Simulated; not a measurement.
BaTiO$_{3}$: predicting SCF behaviour

System: BaTiO$_{3}$, an experimental structure (space group R3m); the cell holds 5 atoms. Source: COD entry 9015616, which need not be the ambient phase.

```
Ba Ti O
1.0
     2.82702    1.63218    2.31775
    -2.82702    1.63218    2.31775
     0.00000   -3.26436    2.31775
Ba Ti O
1 1 3
Direct
  0.00000 0.00000 0.00000
  0.51530 0.51530 0.51530
  0.49120 0.49120 0.98170
  0.49120 0.98170 0.49120
  0.98170 0.49120 0.49120
```

Atoms are numbered from 1 in the order listed.

These are results of a development build ahead of 0.2.0, DFT, PBE, PAW, plane waves, scalar-relativistic, not measurements.

| Setting | Value |
| --- | --- |
| Plane-wave cutoff | 420 eV |
| k-point mesh | 5×5×5 (Γ-centred) |
| Occupations | Fermi–Dirac smearing, 0.05 eV |
| Valence electrons | 40 |
| Spin | off |

The starting density is a sum of atomic densities corrected by a trained network, so it is already close to self-consistency.

Gaps of semilocal functionals run low against measured ones.

Default run: converged in 6 iterations, with a gap of 2.57 eV on the k-mesh. The search for lower states is off, and runs that name a mixer don't switch to direct minimisation.

(1) What happens with fixed occupations (limit 60 iterations)?

(2) What happens with Fermi–Dirac width 0.001 eV, no switch to direct minimisation (limit 60 iterations)?

(3) What happens with Broyden, β 0.5, preconditioner Kerker (limit 60 iterations)?

(4) What happens with density-residual threshold 1e-11 eV?

Results:

(1) Converged in 6 iterations: free energy unchanged, zero-width estimate unchanged.

(2) Converged in 6 iterations: free energy unchanged, zero-width estimate unchanged.

(3) Converged in 6 iterations: the same free energy.

(4) Converged in 9 iterations: the same free energy.

Time and hardware: 5 timed runs behind this (inputs of 5 atoms) needed 1.9 to 2.6 s of wall time each (median 1.9 s), on 2 threads of Arm Neoverse V1. Launch command: `dft run input.yaml --threads 2 --pin off --max-ram 5120MiB --backend cpu --events-out ev --progress --plain --runs-dir out`. The hosts were shared, so the times are rough.
